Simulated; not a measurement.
# BW: the effect of functional

The system is BW.

```
W B
1.0
     1.61191   -4.32430    0.00000
     1.61191    4.32430    0.00000
     0.00000    0.00000    3.15583
W B
2 2
Direct
  0.14461 0.85539 0.25000
  0.85539 0.14461 0.75000
  0.43898 0.56102 0.25000
  0.56102 0.43898 0.75000
```

The cell comes from a database or a generator and needn't be the stable form of this composition.

The cell isn't the ideal one: volume scaled by 1.06.

Alike in all runs:

| Item | Value |
| --- | --- |
| Program | unnamed code |
| Task | single point |
| Potentials or basis | all-electron LAPW, scalar-relativistic |
| Basis error allowed | 0.002 eV/atom |
| k mesh | 9 × 9 × 9 |
| Occupations | fermi-dirac, width 0.05 eV |
| Spin | no spin polarisation |

One run gave: pressure -21.6 GPa; largest force 0.15 eV/Å. Which functional did it use?
A. PBEsol
B. r2SCAN
C. LDA

A.

| functional | cutoff | pressure (GPa) | largest force (eV/Å) |
| --- | --- | --- | --- |
| LDA | 241 eV (chosen from the basis error) | -27.1 | 0.18 |
| PBEsol | 240 eV (chosen from the basis error) | -21.6 | 0.15 |
| r2SCAN | 240 eV (chosen from the basis error) | -19.5 | 0.16 |

Wall-clock times with 4 atoms in the input: PBEsol single point, 50 s; r2SCAN single point, 51 s; LDA single point, 60 s. They ran on 2 threads of AMD EPYC 7R43 (Zen 3). This isn't a like-for-like benchmark. The hosts were shared, and the program was a development build.
